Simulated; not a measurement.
AlSeBr7: do the settings matter for the field gradients?

This input was run with an electronic-structure code:

```yaml
crystal:
  lattice:
    - [6.707, 0.0, 0.0]
    - [0.0, 6.639, 0.0]
    - [-2.7761113573, 0.0, 14.0075553089]
  atoms:
    - { symbol: Al, position: [0.6990192561, 1.000935904, 0.8368162879] }
    - { symbol: Al, position: [0.6990192561, -0.000935904, 0.3368162879] }
    - { symbol: Se, position: [-0.0035872041, 0.5963397154, -0.0032825795] }
    - { symbol: Se, position: [-0.0035872041, 0.4036602846, 0.4967174205] }
    - { symbol: Br, position: [0.2615511967, 0.401435368, 0.9549746552] }
    - { symbol: Br, position: [0.2615511967, 0.598564632, 0.4549746552] }
    - { symbol: Br, position: [0.4785690971, 0.8522903796, 0.709421388] }
    - { symbol: Br, position: [0.4785690971, 0.1477096204, 0.209421388] }
    - { symbol: Br, position: [0.665472857, 0.3473375416, 0.827768402] }
    - { symbol: Br, position: [0.665472857, 0.6526624584, 0.327768402] }
    - { symbol: Br, position: [0.87990146, 0.3858352383, 0.1077001573] }
    - { symbol: Br, position: [0.87990146, 0.6141647617, 0.6077001573] }
    - { symbol: Br, position: [0.6303757449, 0.8801411675, 0.9807024109] }
    - { symbol: Br, position: [0.6303757449, 0.1198588325, 0.4807024109] }
    - { symbol: Br, position: [0.1967134737, 0.8248474845, 0.1044142579] }
    - { symbol: Br, position: [0.1967134737, 0.1751525155, 0.6044142579] }
    - { symbol: Br, position: [0.0272841185, 0.8929221327, 0.8315850203] }
    - { symbol: Br, position: [0.0272841185, 0.1070778673, 0.3315850203] }
kpoints:
  mp_grid: { grid: [4, 4, 2] }
scf:
  occupations: { method: fermi_dirac, width: 0.02 }
hamiltonian:
  xc: pbe
  pseudopotentials: { kind: paw }
output:
  forces: true
  stress: true
  populations: true
  efg:
    quadrupole_moments_barn: { Al: 0.1466, Br: 0.2579 }
    contact_densities: true
basis:
  ecutwfc: "25.7 Ry"
```

It converged. Of its output the block on the nuclei alone is shown, without the SCF iterations, energies, forces and stress (one atom of each set):

```
--- PAW observables at the nuclei: V_zz in 10²¹ V/m², potentials from the cell's mean, atoms counted from 1 ---
  atom   1  Al V_zz =    -0.428119   η = 0.9023   by run symmetry: allowed   C_q = -1.5176 MHz
            electrostatic potential = -1223.106849 V   contact ρ = 10082.712084 e/Å³
  atom   3  Se V_zz =   -17.119347   η = 0.2923   by run symmetry: allowed
            electrostatic potential = -4701.533895 V   contact ρ = 262930.811438 e/Å³
  atom   5  Br V_zz =   +76.757390   η = 0.0216   by run symmetry: allowed   C_q = +478.6586 MHz
            electrostatic potential = -4903.269827 V   contact ρ = 293255.036907 e/Å³
  atom   7  Br V_zz =   +25.362556   η = 0.7211   by run symmetry: allowed   C_q = +158.1608 MHz
            electrostatic potential = -4904.173272 V   contact ρ = 293243.889264 e/Å³
  atom   9  Br V_zz =   +27.865544   η = 0.1630   by run symmetry: allowed   C_q = +173.7694 MHz
            electrostatic potential = -4904.231378 V   contact ρ = 293242.577214 e/Å³
  atom  11  Br V_zz =   +77.900114   η = 0.0399   by run symmetry: allowed   C_q = +485.7847 MHz
            electrostatic potential = -4903.221830 V   contact ρ = 293255.565090 e/Å³
  atom  13  Br V_zz =   +23.518600   η = 0.9979   by run symmetry: allowed   C_q = +146.6619 MHz
            electrostatic potential = -4904.125699 V   contact ρ = 293243.836391 e/Å³
  atom  15  Br V_zz =   +86.615001   η = 0.0037   by run symmetry: allowed   C_q = +540.1307 MHz
            electrostatic potential = -4903.152239 V   contact ρ = 293260.237226 e/Å³
  atom  17  Br V_zz =   +23.352618   η = 0.8117   by run symmetry: allowed   C_q = +145.6268 MHz
            electrostatic potential = -4904.121215 V   contact ρ = 293243.962650 e/Å³
```

Question: Can these gradients be trusted, and how do they compare with a run on standard settings?

Answer: They agree with the standard run. Against the standard input the change is `basis.ecutwfc`: not typed → 25.7 Ry. A site carries the number of its first atom; V_zz in 10²¹ V/m².

| site | atom | V_zz standard | η standard | V_zz here | η here |
| --- | --- | --- | --- | --- | --- |
| Al | 1 | -0.43 | 0.91 | -0.43 | 0.90 |
| Se | 3 | -17.13 | 0.29 | -17.12 | 0.29 |
| Br5 | 5 | 76.8 | 0.02 | 76.8 | 0.02 |
| Br7 | 7 | 25.4 | 0.72 | 25.4 | 0.72 |
| Br9 | 9 | 27.9 | 0.16 | 27.9 | 0.16 |
| Br11 | 11 | 77.9 | 0.04 | 77.9 | 0.04 |
| Br13 | 13 | 23.5 | 1.00 | 23.5 | 1.00 |
| Br15 | 15 | 86.6 | 0.00 | 86.6 | 0.00 |
| Br17 | 17 | 23.4 | 0.81 | 23.4 | 0.81 |

No V_zz moves by more than 0.03. New warnings: cutoff below recommended. In the changed run the cutoff of 350 eV lies below the one recommended for these PAW files, yet the gradients stay close to the reference.

Of two timed runs behind this (inputs of 18 atoms), the shorter took 87 s of wall time and the longer 6.8 min, on one thread of Arm Neoverse V2. Launch command: `dft run input.yaml --threads 1 --pin off --max-ram 3072MiB --backend cpu --events-out ev --progress --plain --runs-dir out`. The hosts were shared with other jobs. The program was a development build.
